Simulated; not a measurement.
Input of a run:

File input.yaml:

```yaml
crystal:
  lattice:
    - [3.5098476785, 0.0, 0.0]
    - [-1.7549238393, 3.039617253, 0.0]
    - [0.0, 0.0, 6.59959885]
  atoms:
    - { symbol: Ta, position: [0.0, 0.0, 0.0] }
    - { symbol: Se, position: [0.3333333333, 0.6666666667, 0.24660727] }
    - { symbol: Se, position: [0.6666666667, 0.3333333333, 0.75339273] }
hamiltonian:
  xc: pbe
  pseudopotentials: { kind: paw }
kpoints:
  mp_grid: { grid: [9, 9, 4] }
scf:
  occupations: { method: gaussian, width: 0.019 }
output:
  forces: true
  stress: true
  eigenvalues: true
```

Potentials or basis: built-in PAW.

Launch:

```bash
$ dft run input.yaml --threads 2 --pin off --max-ram 5632MiB --backend cpu --events-out ev --progress --plain --runs-dir out
```

Task: Predict the largest force.

Result: 0.311 eV/Å.

Task: What does it give for the pressure?

Result: 1.2 GPa.

Stress tensor (GPa, compression positive):
```
0.52 0.00 0.00
0.00 0.52 0.00
0.00 0.00 2.68
```

Caveat: this functional lacks dispersion, which binds the layers, so the pressure and a relaxed spacing across them are unreliable. Spin-orbit coupling is left out, which matters for the levels of Ta.

A run of the PBE single point behind this (3 atoms in its input) took 3.3 s of wall time on 2 threads of Intel Xeon at 2.7 GHz, with a peak memory of 0.41 GiB. The host was shared, and the program was a development build.
